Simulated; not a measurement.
# How much do the gradients of SnS with fluorine replacing S depend on the method?

Cell: a supercell of SnS (space group Aem2) built from a computed structure from the Materials Project (it need not be an observed phase), with the ions relaxed around the defect (PBE); its layers are parted by 8 Å of empty space, so it stands for a thin sheet, not for a bulk crystal.

Space group Cm (No. 8); a = 17.6399, b = 17.3478, c = 11.0151 Å.

| site | Wyckoff | site symmetry | x | y | z |
| --- | --- | --- | --- | --- | --- |
| Sn1 | 4b | 1 | 0.2475 | 0.8277 | 0.8710 |
| Sn2 | 4b | 1 | 0.4173 | 0.6688 | 0.8648 |
| Sn3 | 2a | m | 0.5813 | 0.5000 | 0.8641 |
| Sn4 | 2a | m | 0.4127 | 0.0000 | 0.8836 |
| Sn5 | 4b | 1 | 0.5785 | 0.8321 | 0.8669 |
| Sn8 | 2a | m | 0.7405 | 0.0000 | 0.8618 |
| Sn10 | 2a | m | 0.2499 | 0.0000 | 0.1397 |
| Sn11 | 4b | 1 | 0.4149 | 0.8309 | 0.1343 |
| Sn12 | 4b | 1 | 0.5810 | 0.6668 | 0.1304 |
| Sn14 | 2a | m | 0.5815 | 0.0000 | 0.1313 |
| Sn15 | 4b | 1 | 0.7471 | 0.8332 | 0.1265 |
| Sn18 | 2a | m | 0.9155 | 0.0000 | 0.1214 |
| F | 2a | m | 0.2752 | 0.0000 | 0.9478 |
| S20 | 4b | 1 | 0.4258 | 0.8340 | 0.8995 |
| S21 | 4b | 1 | 0.5927 | 0.6679 | 0.8955 |
| S23 | 2a | m | 0.5861 | 0.0000 | 0.8936 |
| S24 | 4b | 1 | 0.7591 | 0.8288 | 0.8889 |
| S27 | 2a | m | 0.9309 | 0.0000 | 0.8858 |
| S28 | 4b | 1 | 0.2594 | 0.8349 | 0.1046 |
| S29 | 4b | 1 | 0.4258 | 0.6659 | 0.0992 |
| S30 | 2a | m | 0.5981 | 0.5000 | 0.0976 |
| S31 | 2a | m | 0.4268 | 0.0000 | 0.1151 |
| S32 | 4b | 1 | 0.5935 | 0.8337 | 0.1016 |
| S35 | 2a | m | 0.7601 | 0.0000 | 0.0916 |

One atom of each set is listed; the run and its k-mesh use a cell of 36 atoms with edges of 11.02, 12.37, 12.37 Å.

First run. The numbers come from a DFT calculation (PBE, plane waves and PAW, scalar-relativistic, 420 eV cutoff, Γ-centred 2×2×2 k-points, Fermi–Dirac smearing 0.01 eV, cell charge +1).

```tsv
site	V_zz (10²¹ V/m²)	η
Sn2	-16.25	0.06
Sn4	-23.1	0.90
Sn5	-14.49	0.15
Sn8	-19.77	0.37
Sn10	-6.97	0.33
Sn11	-15.18	0.09
Sn12	-15.16	0.13
Sn14	-13.02	0.04
F	7.23	0.31
S21	1.71	0.91
S29	-1.92	0.56
S31	1.43	0.22
S32	-1.93	0.92
S35	-2.36	0.82
```

Second run. The same atoms and settings, except that the functional is r2SCAN and the cutoff is 500 eV.

(1) Given the first result, estimate the second.

Answers

(1) 

| site | V_zz | η | change of V_zz |
| --- | --- | --- | --- |
| Sn2 | -17.70 | 0.05 | -1.45 |
| Sn4 | -24.5 | 0.84 | -1.39 |
| Sn5 | -15.98 | 0.15 | -1.49 |
| Sn8 | -21.1 | 0.37 | -1.37 |
| Sn10 | -8.09 | 0.23 | -1.12 |
| Sn11 | -16.61 | 0.10 | -1.43 |
| Sn12 | -16.62 | 0.13 | -1.46 |
| Sn14 | -14.46 | 0.06 | -1.44 |
| F | 7.24 | 0.32 | +0.01 |
| S21 | 1.66 | 0.62 | -0.05 |
| S29 | -1.75 | 0.78 | +0.17 |
| S31 | 1.51 | 0.08 | +0.08 |
| S32 | 1.86 | 0.82 | – |
| S35 | 2.26 | 0.96 | – |

The largest change of V_zz along a kept axis is on Sn5, from -14.49 to -15.98. In per cent, |V_zz| changes by +6 to +16 on Sn, 0 on F, -9 to +6 on S (all sites that start above 0.5, bar those whose gradient vanishes or changes sign or whose main axis turns by over 40°). Where |V_zz| stays above 0.1 and the axes keep their order, η moves most on S21, from 0.91 to 0.62. On S35, S32 the largest principal value lies along another axis in the second run, so the two V_zz can't be compared directly. The table leaves out 10 of the 24 sites, with |V_zz| up to 18.22; their tensors move by 1.42 at most along any direction. The statements above cover all sites. Isomer shifts (Sn against SnO₂, from the density at the nucleus and a line fitted to measured compounds for each functional; the lines scatter by about 0.1 mm/s, so smaller changes between functionals mean little): Sn2 3.51 → 3.53 mm/s; Sn4 3.59 → 3.60 mm/s; Sn5 3.48 → 3.49 mm/s; Sn8 3.49 → 3.50 mm/s; Sn10 3.52 → 3.52 mm/s, among others.

The defect repeats with the cell of 36 atoms, so it feels its images: sites between two images don't show the values beside a lone defect, and zeros or small values of η there can come from the images' arrangement. S and Sn carry a gradient in the pure host already, so the values there aren't the defect's effect alone. The relaxation keeps the site symmetry m of the start, so the impurity can move only within its mirror plane; a start off the site could end lower. A uniform background compensates the cell's charge. Without spin–orbit coupling (the program notes it for Sn) the gradients can shift by some per cent, and by up to a factor of two, as the program warns.
For the second run: With these PAW files V_zz is typically within 2 to 3 % of all-electron values, but misses above 10 % occur on Sn.

Cost: of two timed runs behind this (inputs of 36 atoms), the shorter took 2.4 min of wall time and the longer 4.8 min, on 4 threads of Intel Xeon Platinum 8488C (Sapphire Rapids). Launch command: `dft run input.yaml --threads 4 --pin off --max-ram 8192MiB --backend cpu --events-out ev --progress --plain --runs-dir out`. The machines were shared, so the times are rough. The program was a development build.
